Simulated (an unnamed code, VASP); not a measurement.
Ti2O: VASP beside the unnamed code

INCAR

```
SYSTEM = Ti2O
PREC     = Accurate       ! precision mode
ENCUT    = 520            ! plane-wave cutoff, eV
EDIFF    = 1E-7           ! SCF threshold, eV
ISMEAR   = -1             ! smearing method
SIGMA    = 0.05           ! smearing width, eV
LREAL    = .False.        ! projectors in reciprocal space
LASPH    = .True.         ! aspherical terms in the spheres
NELM     = 80             ! most SCF steps
ALGO     = Normal         ! electronic algorithm
ISIF     = 2              ! what is computed and relaxed
LWAVE    = .False.        ! write WAVECAR
LCHARG   = .False.        ! write CHGCAR
GGA      = PE             ! functional
NBANDS   = 22             ! bands
```

The input KPOINTS:

```
regular mesh
0
Gamma
  10 10 6
  0 0 0
```

POSCAR

```
Ti2O
1.0
    2.9766576738      0.0000000000      0.0000000000
   -1.4883288369      2.5778611639      0.0000000000
    0.0000000000      0.0000000000      4.8054352321
Ti O
2 1
Direct
    0.3333333333      0.6666666667      0.7212600000
    0.6666666667      0.3333333333      0.2787400000
    0.0000000000      0.0000000000      0.0000000000
```

The input input.yaml:

```yaml
crystal:
  lattice:
    - [2.9766576738, 0.0, 0.0]
    - [-1.4883288369, 2.5778611639, 0.0]
    - [0.0, 0.0, 4.8054352321]
  atoms:
    - { symbol: Ti, position: [0.3333333333, 0.6666666667, 0.72126] }
    - { symbol: Ti, position: [0.6666666667, 0.3333333333, 0.27874] }
    - { symbol: O, position: [0.0, 0.0, 0.0] }
hamiltonian:
  xc: pbe
  pseudopotentials: { kind: paw }
kpoints:
  mp_grid: { grid: [10, 10, 6] }
scf:
  occupations: { method: fermi_dirac, width: 0.05 }
output:
  forces: true
  stress: true
  eigenvalues: true
```

Change from the starting cell: volume scaled by 1.06.

Alike in both runs: task single point; functional PBE; k mesh 10 × 10 × 6; occupations fermi-dirac, width 0.05 eV; no spin polarisation.

```csv
,VASP,unnamed code
version,VASP 6.6.1,unnamed code
potentials or method,"VASP PAW PBE potentials, release 64 (Ti_sv, O)",unnamed-code PAW
plane-wave cutoff (eV),520,420
valence electrons in the cell,30,30
```

VASP gave:

| Item | Value |
| --- | --- |
| gap on the k mesh at the Fermi level (eV) | none |
| pressure (GPa) | 0.1 |
| largest component of the traceless stress (GPa) | 3.22 |
| rms of the force components (eV/Å) | 0.481 |

Q: Estimate the unnamed code's values.

A: gap on the k mesh at the Fermi level (eV): none; pressure (GPa): -0.1; largest component of the traceless stress (GPa): 3.20; rms of the force components (eV/Å): 0.497.

Atom by atom the forces differ by 0.016 eV/Å (rms over components). A gap of «none» marks a metal or a gap that the smearing closes.

Caveats: semilocal functionals often make such compounds metallic where correlation or magnetic order opens a gap, which also shifts bond lengths; forces of over 1 eV/Å show positions far from the minimum, so gaps and moduli don't describe the material at rest; the pressure holds a Pulay correction of +0.3 GPa for the finite cutoff (unnamed code).

Time and hardware:

|  | VASP | unnamed code |
| --- | --- | --- |
| wall time | not given | 1.8 s |
| run on | 1 core | 1 thread |
| processor | AMD EPYC 9R45 (Zen 5) | Intel Xeon at 2.3 GHz |
| launch command | `mpirun -np 1 vasp_std > vasp.out` | `dft run input.yaml --threads 1 --pin off --max-ram 3584MiB --backend cpu --events-out ev --progress --plain --runs-dir out` |

Each time is that of a single run on a shared host, so it is rough. A run may also have computed things that aren't shown. The unnamed code was a development build. These times show the scale of the cost.
